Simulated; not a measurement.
## AlCr$_{2}$: pressure against volume

AlCr$_{2}$, I4/mmm, a = 2.955 Å, c = 8.651 Å. The structure is a Materials Project entry; whether it is the stable form wasn't checked. The program: PBE, PAW, 420 eV, Γ-centred 20×20×20 mesh on 3 atoms, Gaussian smearing 0.10 eV; no spin polarisation. Shape and atoms are relaxed at each volume; pressure is positive in compression.

| V (Å³/atom) | P (GPa) |
| --- | --- |
| 11.081 | 30.83 |
| 11.458 | 21.22 |
| 11.836 | 13.01 |
| 12.214 | 6.00 |
| 12.592 | 0.00 |
| 12.969 | -5.13 |
| 13.347 | -9.50 |
| 13.851 | ? |

Problem. Take V0 = 12.592 Å³/atom, fit the third-order Birch–Murnaghan form to the other rows, and predict the missing pressure.

Solution. With the Eulerian strain f = ½[(V0/V)^(2/3) − 1] and y = P/[3f(1 + 2f)^(5/2)], the form is the line y = B0 + 1.5 B0 (B0′ − 4) f. Rows (f, y): 0.04448, 186.7; 0.03247, 186.1; 0.02107, 185.6; 0.01026, 185.3; -0.00974, 184.4; -0.01904, 183.3. Means f = 0.01325, y = 185.23; Σ(Δf)² = 0.002986, ΣΔfΔy = 0.1467; the slope is their ratio. y = 184.6 + 49.13 f GPa, so B0 = 184.6 GPa and B0′ = 4 + 2 × (49.13)/(3 × 184.6) = 4.18. At V = 13.851, f = -0.03078, y = 183.09 and P = -14.42 GPa. The run gave -14.35 GPa, so the fit is 0.07 GPa too low, a small miss on the scale of the series. The form still works here, 22 % of the fitted range beyond its end.

Spin polarisation was left out, and a magnetic state may lie lower.

Wall-clock times with 3 atoms in the input, where recorded: PBE fixed-volume relaxation (7 runs), 72 to 83 s each; PBE cell relaxation, 2.1 min. They ran on one thread of Arm Neoverse V2. Launch command: `dft run input.yaml --threads 1 --pin off --max-ram 2560MiB --backend cpu --events-out ev --progress --plain --runs-dir out`. Each time covers all that its run computed. The hosts were shared, so the times are rough. The program was a development build.
